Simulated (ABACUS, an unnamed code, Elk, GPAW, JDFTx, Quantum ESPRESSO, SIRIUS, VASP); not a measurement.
**Pt: programs and potentials compared**

```
Pt
1.0
     0.00000    1.96090    1.96090
     1.96090    0.00000    1.96090
     1.96090    1.96090    0.00000
Pt
1
Direct
  0.00000 0.00000 0.00000
```

Alike in all runs: task equation of state; functional PBE; k mesh 12 × 12 × 12; occupations fermi-dirac, width 0.05 eV; no spin polarisation; no spin-orbit coupling.

```tsv
program and potentials	plane-wave cutoff (eV)	notes	equilibrium volume (Å³/atom)	bulk modulus (GPa)
Elk, all-electron APW+lo, large basis	-	-	15.66	247.8
SIRIUS, PseudoDojo 0.4.1 PBE standard (scalar relativistic)	1152	-	15.62	249.3
unnamed code, all-electron LAPW, scalar-relativistic	-	-	15.65	248.5
JDFTx, PseudoDojo-SR-PBE-0.5-standard	1143	-	15.62	249.3
unnamed code, unnamed-code PAW (earlier soft set)	420	-	?	?
ABACUS, PseudoDojo NC SR 0.4.1 PBE standard, plane waves	1143	-	15.62	249.3
VASP, PBE PAW files Pt, 520 eV	520	-	15.63	249.1
GPAW, GPAW PAW data sets (gpaw-data 1.2.1)	600	-	15.64	245.4
Quantum ESPRESSO, SSSP 1.3 efficiency PBE	748	-	15.62	250.3
```

Estimate from the other rows what the run with the unnamed code, unnamed-code PAW (earlier soft set) gave.

Equilibrium volume 15.65 Å³/atom; bulk modulus 248.8 GPa. The other rows, which needn't bracket it: equilibrium volume 15.62 to 15.66; bulk modulus 245.4 to 250.3.

The unnamed code was a development build. Quantum ESPRESSO was version 7.5.
